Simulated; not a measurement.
## TaN, space group Fm-3m: an SCF with error handling

Program: the Python package of the program (0.2.0).

Script `robust.py`:
```python
# -*- coding: utf-8 -*-
"""Stop the SCF of TaN from a callback once the residual is small."""

from dataclasses import dataclass

import dft as az


@dataclass
class RunConfig:
    functional: str = "pbe"
    cutoff: int = 420
    kmesh: tuple[int, ...] = (8, 8, 8)
    sigma: float = 0.15


opts = RunConfig()

tan = (
    az.Lattice.of((0.0, 2.179, 2.179), (2.179, 0.0, 2.179), (2.179, 2.179, 0.0))
    .atom("Ta", (0.5, 0.5, 0.5))
    .atom("N", (0.0, 0.0, 0.0))
)

job = (
    tan.calculation()
    .functional(opts.functional)
    .pseudopotentials("paw")
    .basis(opts.cutoff)
    .kpoints(*opts.kmesh)
    .occupations(az.OccupationsMethod.GAUSSIAN, width=opts.sigma)
)

token = az.CancelToken()


def watch(event):
    if event["event"] == "scf_iter":
        row = event["data"]
        print(f"iteration {row['iter']:2d}  Harris-Foulkes {row['harris_foulkes_ev']:.5f} eV  residual {row['dr2_ev']:.2e} eV")
        if row["dr2_ev"] < 1e-3:
            token.cancel()


try:
    job.session().plan().execute(on_event=watch, cancel=token)
    print("finished before the stop was seen")
except az.CancelledError:
    print("stopped by the token")
```

```console
$ python robust.py
iteration  1  Harris-Foulkes -10317.85842 eV  residual 8.65e-04 eV
stopped by the token
```

Notes:
- Total energies depend on the potentials; only differences at equal settings carry meaning. A total without «per atom» is that of the cell as typed.
- The run is spin-unpolarised.
- Spin-orbit coupling, which matters for elements this heavy, is left out.
- The structure is a deposited one; some such entries were measured under pressure or heat, so a shift against it needn't be the functional's error alone.
- Wall time of the script: 0.6 s on 1 thread of Intel(R) Xeon(R) 6975P-C (Granite Rapids), on a shared host, peak memory 0.31 GiB.

(A comment or docstring line of the script was reworded after the run, the code is as it ran; lines on the test bed's own set-up are left out of the output.)
